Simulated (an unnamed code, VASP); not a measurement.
This is a calculation of YbH3 for the unnamed code.

Contents of input.yaml:

```yaml
crystal:
  lattice:
    - [0.0, 2.604971, 2.604971]
    - [2.604971, 0.0, 2.604971]
    - [2.604971, 2.604971, 0.0]
  atoms:
    - { symbol: Yb, position: [0.011384, 0.008234, -0.013026], spin: 1.0 }
    - { symbol: H, position: [0.512377, 0.479455, 0.493168] }
    - { symbol: H, position: [0.237321, 0.255442, 0.250173] }
    - { symbol: H, position: [0.754466, 0.737571, 0.752379] }
hamiltonian:
  xc: pbe
  pseudopotentials: { kind: paw }
magnetization:
  spin_polarized: true
kpoints:
  mp_grid: { grid: [9, 9, 9] }
scf:
  occupations: { method: fermi_dirac, width: 0.05 }
output:
  forces: true
  stress: true
  eigenvalues: true
```

Potentials or basis: unnamed-code PAW.

Run with:

```console
$ dft run input.yaml --threads 2 --pin off --max-ram 5120MiB --backend cpu --events-out ev --progress --plain --runs-dir out
```

Question: Translate it to VASP 6.6.1. Potentials there: VASP PAW PBE potentials, release 64 (Yb, H).

Answer: As run (the cutoff follows the program's own potentials):

Contents of INCAR:

```
SYSTEM = YbH3
PREC = Accurate
ENCUT = 520
EDIFF = 1E-7
ISMEAR = -1
SIGMA = 0.05
LREAL = .False.
LASPH = .True.
NELM = 150
ALGO = Normal
ISIF = 2
LWAVE = .False.
LCHARG = .False.
ISPIN = 2
MAGMOM = 1 0 0 0
LORBIT = 11
LMAXMIX = 6
GGA = PE
NBANDS = 26
```

File KPOINTS:

```
regular mesh
0
Gamma
  9 9 9
  0 0 0
```

File POSCAR:

```
YbH3
1.0
    0.0000000000      2.6049710000      2.6049710000
    2.6049710000      0.0000000000      2.6049710000
    2.6049710000      2.6049710000      0.0000000000
Yb H
1 3
Direct
    0.0113840000      0.0082340000     -0.0130260000
    0.5123770000      0.4794550000      0.4931680000
    0.2373210000      0.2554420000      0.2501730000
    0.7544660000      0.7375710000      0.7523790000
```

Potentials or basis: VASP PAW PBE potentials, release 64 (Yb, H).

Command:

```bash
$ cat potpaw_PBE.64/Yb/POTCAR potpaw_PBE.64/H/POTCAR > POTCAR
$ mpirun -np 1 vasp_std > vasp.out
```

Both were run:

|  | VASP | unnamed code | unnamed code less VASP |
| --- | --- | --- | --- |
| gap on the k mesh at the Fermi level (eV) | none | none | - |
| pressure (GPa) | -5.3 | -5.2 | +0.15 |
| largest component of the traceless stress (GPa) | 0.38 | 0.37 | -0.005 |
| rms of the force components (eV/Å) | 0.135 | 0.134 | -0.0007 |
| net moment per atom (μB) | 0.04 | 0.04 | -0.002 |
| size of the moment on the site where the two differ most (μB) | 0.16 | 0.15 | -0.007 |

Site moments also hang on the region over which each program counts them. Atom by atom the forces differ by 0.001 eV/Å (rms over components). A gap of «none» marks a metal or a gap that the smearing closes. With one functional, cell and mesh, what is left measures potentials, basis and numerics.

Caveats: spin-orbit coupling is left out, which moves the levels of the heavy elements; without U or exact exchange the f levels are misplaced, which can close gaps and shift moments and volumes. The state reached can hang on the start; a lower one may exist.

How long it took:

- unnamed code: 43 s of wall time on 2 threads of an Arm Neoverse V2, started by `dft run input.yaml --threads 2 --pin off --max-ram 5120MiB --backend cpu --events-out ev --progress --plain --runs-dir out`.

Each run was timed once on a host shared with other jobs, which can slow it. A time includes anything else that the run computed. The unnamed code was a development build.
